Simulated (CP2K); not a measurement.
# ZrSe2 (P-3m1) in CP2K: a series of runs

One crystal, ZrSe2, is run at these levels: PBE, LDA, PBEsol, r2SCAN, TB-mBJ; tasks: band structure.

All numbers are computed with CP2K 2026.2; they aren't measurements. Logs are shortened: lines on timing, memory, paths and dates and some standing lists are left out, and cuts for length are marked.

**What was measured.**

“Stress-Tuned Optical Transitions in Layered 1T-MX2 (M= Hf, Zr, Sn; X= S, Se) Crystals”, 2022, arxiv:2210.12074 quotes, for a bulk crystal of ZrSe2: band gap 1.2 eV (indirect).

The results are compared with them further down.

### 1 Starting point

It takes space group P-3m1 (No. 164, trigonal). Conventional cell: a = 3.798 Å, b = 3.798 Å, c = 6.192 Å, α = 90.00°, β = 90.00°, γ = 120.00°. Zr (site symmetry -3m) has 6 Se at 2.68 Å as nearest neighbours. Se (site symmetry 3m) has 3 Zr at 2.68 Å as nearest neighbours.

### 2 Band structure, PBE

The input, zrse2_bands.inp:

```
&GLOBAL
  PROJECT zrse2_bands
  RUN_TYPE ENERGY_FORCE
  PRINT_LEVEL LOW
&END GLOBAL
&FORCE_EVAL
  METHOD QS
  STRESS_TENSOR ANALYTICAL
  &DFT
    BASIS_SET_FILE_NAME BASIS_MOLOPT_UZH
    POTENTIAL_FILE_NAME POTENTIAL_UZH
    &MGRID
      CUTOFF 450
      REL_CUTOFF 60
      NGRIDS 5
    &END MGRID
    &QS
      METHOD GPW
      EPS_DEFAULT 1.0E-10
    &END QS
    &KPOINTS
      SCHEME MONKHORST-PACK 8 8 5
      GAMMA_CENTERED T
      SYMMETRY T
      SYMMETRY_BACKEND SPGLIB
    &END KPOINTS
    &SCF
      SCF_GUESS ATOMIC
      EPS_SCF 1.0E-6
      MAX_SCF 100
      ADDED_MOS 15
      CHOLESKY OFF
      EPS_EIGVAL 1.0E-7
      &DIAGONALIZATION ON
        ALGORITHM STANDARD
      &END DIAGONALIZATION
      &MIXING ON
        METHOD BROYDEN_MIXING
        ALPHA 0.4
        BETA 1.5
        NBUFFER 8
      &END MIXING
      &SMEAR ON
        METHOD FERMI_DIRAC
        ELECTRONIC_TEMPERATURE [K] 580.226
      &END SMEAR
    &END SCF
    &XC
      &XC_FUNCTIONAL
        &GGA_X_PBE
        &END GGA_X_PBE
        &GGA_C_PBE
        &END GGA_C_PBE
      &END XC_FUNCTIONAL
    &END XC
    &PRINT
      &KPOINTS ON
      &END KPOINTS
      &MULLIKEN ON
      &END MULLIKEN
      &MO ON
        ENERGIES T
        OCCUPATION_NUMBERS T
        &EACH
          QS_SCF 0
        &END EACH
        ADD_LAST NUMERIC
      &END MO
      &LOWDIN ON
      &END LOWDIN
      &HIRSHFELD ON
        SHAPE_FUNCTION DENSITY
      &END HIRSHFELD
      &BAND_STRUCTURE
        FILE_NAME bands.bs
        ADDED_MOS 2
        &KPOINT_SET
          UNITS B_VECTOR
          NPOINTS 10
          SPECIAL_POINT GAMMA 0.00000000 0.00000000 0.00000000
          SPECIAL_POINT M 0.50000000 0.00000000 0.00000000
          SPECIAL_POINT K 0.33333333 0.33333333 0.00000000
          SPECIAL_POINT GAMMA 0.00000000 0.00000000 0.00000000
          SPECIAL_POINT A 0.00000000 0.00000000 0.50000000
          SPECIAL_POINT L 0.50000000 0.00000000 0.50000000
          SPECIAL_POINT H 0.33333333 0.33333333 0.50000000
          SPECIAL_POINT A 0.00000000 0.00000000 0.50000000
        &END KPOINT_SET
        &KPOINT_SET
          UNITS B_VECTOR
          NPOINTS 10
          SPECIAL_POINT L 0.50000000 0.00000000 0.50000000
          SPECIAL_POINT M 0.50000000 0.00000000 0.00000000
        &END KPOINT_SET
        &KPOINT_SET
          UNITS B_VECTOR
          NPOINTS 10
          SPECIAL_POINT K 0.33333333 0.33333333 0.00000000
          SPECIAL_POINT H 0.33333333 0.33333333 0.50000000
        &END KPOINT_SET
      &END BAND_STRUCTURE
    &END PRINT
  &END DFT
  &SUBSYS
    &CELL
      A 3.7980000000 0.0000000000 0.0000000000
      B -1.8990000000 3.2891644836 0.0000000000
      C 0.0000000000 0.0000000000 6.1920000000
      PERIODIC XYZ
    &END CELL
    &COORD
      SCALED
      Zr  0.0000000000 0.0000000000 0.0000000000
      Se  0.6666666667 0.3333333333 0.7500000000
      Se  0.3333333333 0.6666666667 0.2500000000
    &END COORD
    &KIND Zr
      BASIS_SET TZVP-MOLOPT-PBE-GTH-q12
      POTENTIAL GTH-PBE-q12
    &END KIND
    &KIND Se
      BASIS_SET TZVP-MOLOPT-PBE-GTH-q6
      POTENTIAL GTH-PBE-q6
    &END KIND
    &PRINT
      &ATOMIC_COORDINATES ON
      &END ATOMIC_COORDINATES
      &CELL ON
      &END CELL
    &END PRINT
  &END SUBSYS
  &PRINT
    &FORCES ON
    &END FORCES
    &STRESS_TENSOR ON
    &END STRESS_TENSOR
  &END PRINT
&END FORCE_EVAL
```

Potentials or basis: POTENTIAL_UZH Zr GTH-PBE-q12, Se GTH-PBE-q6; TZVP-MOLOPT-PBE-GTH basis.

The run is started by

```sh
> OMP_NUM_THREADS=2 cp2k.psmp -i zrse2_bands.inp -o zrse2_bands.out
```

zrse2_bands.out:

```text

 CP2K| version string:                                       CP2K version 2026.2
 CP2K| Input file name                                           zrse2_bands.inp

 GLOBAL| Force Environment number                                              1
 GLOBAL| Basis set file name                                    BASIS_MOLOPT_UZH
 GLOBAL| Potential file name                                       POTENTIAL_UZH
 GLOBAL| MM Potential file name                                     MM_POTENTIAL
 GLOBAL| Coordinate file name                                      __STD_INPUT__
 GLOBAL| Method name                                                        CP2K
 GLOBAL| Project name                                                zrse2_bands
 GLOBAL| Run type                                                   ENERGY_FORCE
 GLOBAL| FFT library                                                       FFTW3
[... 8 lines left out ...]
 GLOBAL| CPU model name                                                  UNKNOWN

 CELL| Volume [angstrom^3]:                                            77.351992
 CELL| Vector a [angstrom]:       3.798     0.000     0.000   |a| =     3.798000
 CELL| Vector b [angstrom]:      -1.899     3.289     0.000   |b| =     3.798000
 CELL| Vector c [angstrom]:       0.000     0.000     6.192   |c| =     6.192000
 CELL| Angle (b,c), alpha [degree]:                                    90.000000
 CELL| Angle (a,c), beta  [degree]:                                    90.000000
 CELL| Angle (a,b), gamma [degree]:                                   120.000000
 CELL| Numerically orthorhombic:                                              NO
 CELL| Periodicity                                                           XYZ

 CELL_REF| Volume [angstrom^3]:                                        77.351992
 CELL_REF| Vector a [angstrom     3.798     0.000     0.000   |a| =     3.798000
 CELL_REF| Vector b [angstrom    -1.899     3.289     0.000   |b| =     3.798000
 CELL_REF| Vector c [angstrom     0.000     0.000     6.192   |c| =     6.192000
 CELL_REF| Angle (b,c), alpha [degree]:                                90.000000
 CELL_REF| Angle (a,c), beta  [degree]:                                90.000000
 CELL_REF| Angle (a,b), gamma [degree]:                               120.000000
 CELL_REF| Numerically orthorhombic:                                          NO
 CELL_REF| Periodicity                                                       XYZ
[... 9 lines left out ...]
 TOTAL NUMBERS AND MAXIMUM NUMBERS

  Total number of            - Atomic kinds:                                   2
                             - Atoms:                                          3
                             - Shell sets:                                     3
                             - Shells:                                        25
                             - Primitive Cartesian functions:                 15
                             - Cartesian basis functions:                     77
                             - Spherical basis functions:                     69

  Maximum angular momentum of- Orbital basis functions:                        3
                             - Local part of the GTH pseudopotential:          2
                             - Non-local part of the GTH pseudopotential:      4

 MODULE QUICKSTEP: ATOMIC COORDINATES IN ANGSTROM

   Atom Kind Element         X             Y             Z       Z(eff)     Mass
      1    1 Zr   40      0.000000      0.000000      0.000000  12.0000  91.2240
      2    2 Se   34      1.899000      1.096388      4.644000   6.0000  78.9600
      3    2 Se   34     -0.000000      2.192776      1.548000   6.0000  78.9600

 SCF PARAMETERS         Density guess:                                    ATOMIC
                        --------------------------------------------------------
                        max_scf:                                             100
[... 7 lines left out ...]
                        --------------------------------------------------------
                        level_shift [a.u.]:                             0.000000
                        added MOs                                        15    0
                        --------------------------------------------------------
                        Mixing method:                            BROYDEN_MIXING
                                                charge density mixing in g-space
                        --------------------------------------------------------
                        Smear method:                                FERMI_DIRAC
                        Electronic temperature [K]:                        580.2
                        Electronic temperature [a.u.]:                  1.84E-03
                        Accuracy threshold:                             1.00E-10
                        --------------------------------------------------------
[... 78 lines left out ...]
     9 Broy./Diag. 0.40E+00    2.0     0.00036906       -65.6556102264 -3.42E-03
    10 Broy./Diag. 0.40E+00    1.9     0.00011132       -65.6548571260  7.53E-04
    11 Broy./Diag. 0.40E+00    1.9     0.00002523       -65.6540396470  8.17E-04
    12 Broy./Diag. 0.40E+00    1.9     0.00005076       -65.6536396716  4.00E-04
    13 Broy./Diag. 0.40E+00    1.9     0.00000488       -65.6536044238  3.52E-05
    14 Broy./Diag. 0.40E+00    1.8     0.00000520       -65.6536329915 -2.86E-05
    15 Broy./Diag. 0.40E+00    1.8     0.00000101       -65.6536543264 -2.13E-05
    16 Broy./Diag. 0.40E+00    1.8     0.00000036       -65.6536622616 -7.94E-06

  *** SCF run converged in    16 steps ***

  Electronic density on regular grids:        -24.0000000000       -0.0000000000
  Core density on regular grids:               23.9999999969       -0.0000000031
  Total charge density on r-space grids:       -0.0000000031
  Total charge density g-space grids:          -0.0000000031

  Overlap energy of the core charge distribution:               0.00000000003279
  Self energy of the core charge distribution:               -124.96108335391058
  Core Hamiltonian energy:                                     27.88944169510023
  Hartree energy:                                              41.48647560911660
  Exchange-correlation energy:                                -10.06848304838380
  Electronic entropic energy:                                  -0.00001316367246
  Fermi energy:                                                 0.20752894475634

  Total energy:                                               -65.65366226160243
  Total energy (extrapolated to T->0):                        -65.65365567976620

 MO| EIGENVALUES AND OCCUPATION NUMBERS FOR K POINT 1
 MO|
 MO|  Index      Eigenvalue [a.u.]        Eigenvalue [eV]             Occupation
 MO|      1              -1.614301             -43.927366               2.000000
 MO|      2              -0.810604             -22.057657               2.000000
 MO|      3              -0.808631             -22.003958               2.000000
 MO|      4              -0.807189             -21.964731               2.000000
 MO|      5              -0.244419              -6.650983               2.000000
 MO|      6              -0.238554              -6.491386               2.000000
[... 453 lines left out ...]
 MO|     26               0.739860              20.132611               0.000000
 MO|     27               0.753992              20.517167               0.000000
 MO| Sum:                                                              24.000000
 MO| E(Fermi):            0.207529 a.u.          5.647150 eV

 [... the levels of further k-points ...]

 !-----------------------------------------------------------------------------!
                     Mulliken Population Analysis

 #  Atom  Element  Kind  Atomic population                           Net charge
       1     Zr       1         11.961160                              0.038840
       2     Se       2          6.019420                             -0.019420
       3     Se       2          6.019419                             -0.019419
 # Total charge                             24.000000                  0.000000

 !-----------------------------------------------------------------------------!

 !-----------------------------------------------------------------------------!
                           Hirshfeld Charges

  #Atom  Element  Kind  Ref Charge     Population                    Net charge
      1       Zr     1      12.000         11.747                         0.253
      2       Se     2       6.000          6.127                        -0.127
      3       Se     2       6.000          6.127                        -0.127

  Total Charge                                                           -0.000
 !-----------------------------------------------------------------------------!

 LOWDIN POPULATION ANALYSIS

 #  Atom  Element  Kind  Atomic population                           Net charge
       1     Zr       1         13.054304                             -1.054304
       2     Se       2          5.472848                              0.527152
       3     Se       2          5.472848                              0.527152
 # Total charge                             24.000000                  0.000000

 KPOINTS| Band Structure Calculation
 KPOINTS| Number of k-point sets                                               3
 KPOINTS| Number of added MOs/bands                                            2
 KPOINTS| Number of k-points in set    1                                      71
 KPOINTS| In units of b-vector [2pi/Bohr]
 KPOINTS| Special point     1       GAMMA     0.000000     0.000000     0.000000
 KPOINTS| Special point     2           M     0.500000     0.000000     0.000000
 KPOINTS| Special point     3           K     0.333333     0.333333     0.000000
 KPOINTS| Special point     4       GAMMA     0.000000     0.000000     0.000000
 KPOINTS| Special point     5           A     0.000000     0.000000     0.500000
 KPOINTS| Special point     6           L     0.500000     0.000000     0.500000
 KPOINTS| Special point     7           H     0.333333     0.333333     0.500000
 KPOINTS| Special point     8           A     0.000000     0.000000     0.500000
 KPOINTS| Number of k-points in set    2                                      11
 KPOINTS| In units of b-vector [2pi/Bohr]
 KPOINTS| Special point     1           L     0.500000     0.000000     0.500000
 KPOINTS| Special point     2           M     0.500000     0.000000     0.000000
 KPOINTS| Number of k-points in set    3                                      11
 KPOINTS| In units of b-vector [2pi/Bohr]
 KPOINTS| Special point     1           K     0.333333     0.333333     0.000000
 KPOINTS| Special point     2           H     0.333333     0.333333     0.500000

 ENERGY| Total FORCE_EVAL ( QS ) energy [hartree]            -65.653659578209897

 FORCES| Atomic forces [hartree/bohr]
 FORCES|   Atom     x               y               z               |f|
 FORCES|      1  1.51554032E-10 -8.01426127E-10 -6.36664895E-09   6.41868143E-09
 FORCES|      2 -1.30921197E-09  4.61636927E-09 -7.71846321E-03   7.71846321E-03
 FORCES|      3  1.15646123E-09 -3.81220356E-09  7.71846950E-03   7.71846950E-03
 FORCES| Sum    -1.19669913E-12  2.73958483E-12 -8.08578959E-11
 FORCES| Total atomic force                                       8.09131432E-11

 STRESS| Analytical stress tensor [bar]
 STRESS|                        x                   y                   z
 STRESS|      x        2.12402963272E+04   7.97876945583E-02   4.03338301977E-03
 STRESS|      y        7.97876945583E-02   2.12404057029E+04  -2.14730921670E-02
 STRESS|      z        4.03338301977E-03  -2.14730921670E-02   3.88456781529E+04
 STRESS| 1/3 Trace                                             2.71087933944E+04
 STRESS| Determinant                                           1.75253252493E+13

 STRESS| Eigenvectors and eigenvalues of the analytical stress tensor [bar]
 STRESS|                        1                   2                   3
 STRESS| Eigenvalues   2.12402542843E+04   2.12404477458E+04   3.88456781530E+04
 STRESS|      x           0.884692429168      0.466175187857      0.000000229094
 STRESS|      y          -0.466175187856      0.884692429167     -0.000001219696
 STRESS|      z          -0.000000771269      0.000000972258      0.999999999999
```

Run time: 40 s. Hardware: 2 threads of Arm Neoverse V1, shared host; peak memory 0.38 GiB.

What came out:

```yaml
Free_energy: -1786.5269 eV
Pressure: 2.7 GPa
Largest_force: 0.397 eV/Å
Band_gap_on_the_k_mesh: 0.42 eV, indirect (least direct gap 1.08 eV)
Band_gap_along_the_path: 0.38 eV, indirect (least direct gap 1.08 eV)
Mulliken_charges: Zr +0.04; Se -0.02 e
Hirshfeld_charges: Zr +0.25; Se -0.13 e
```

Forces on the atoms (eV/Å):
```
Zr   0.000  0.000  0.000
Se   0.000  0.000 -0.397
Se   0.000  0.000  0.397
```

Levels at the corners of the path, in eV from the valence-band top:
| point | band 9 | band 10 | band 11 | band 12 | band 13 | band 14 | band 15 | band 16 |
| --- | --- | --- | --- | --- | --- | --- | --- | --- |
| Γ | -2.77 | -0.06 | -0.06 | -0.01 | 1.08 | 1.08 | 1.63 | 4.41 |
| M | -2.70 | -2.54 | -2.11 | -1.35 | 0.57 | 2.59 | 2.94 | 5.00 |
| K | -3.57 | -2.32 | -2.32 | -1.72 | 1.74 | 2.66 | 2.66 | 4.19 |
| Γ | -2.77 | -0.06 | -0.06 | -0.01 | 1.08 | 1.08 | 1.63 | 4.41 |
| A | -2.72 | -2.05 | -0.22 | -0.22 | 1.04 | 1.04 | 2.00 | 4.82 |
| L | -2.71 | -2.54 | -1.04 | -0.96 | 0.38 | 2.59 | 2.93 | 4.59 |
| H | -3.36 | -2.34 | -2.02 | -2.02 | 1.81 | 2.26 | 2.26 | 5.02 |
| A | -2.72 | -2.05 | -0.22 | -0.22 | 1.04 | 1.04 | 2.00 | 4.82 |
| L | -2.71 | -2.54 | -1.04 | -0.96 | 0.38 | 2.59 | 2.93 | 4.59 |
| M | -2.70 | -2.54 | -2.11 | -1.35 | 0.57 | 2.59 | 2.94 | 5.00 |
| K | -3.57 | -2.32 | -2.32 | -1.72 | 1.74 | 2.66 | 2.66 | 4.19 |
| H | -3.36 | -2.34 | -2.02 | -2.02 | 1.81 | 2.26 | 2.26 | 5.02 |

Caveat: Mulliken charges move with the basis; this functional lacks dispersion, which binds the layers, so the pressure and a relaxed spacing across them are unreliable; the basis of atomic orbitals isn't converged, which shifts pressures, moduli and gaps.

[end of part 1 of 3]
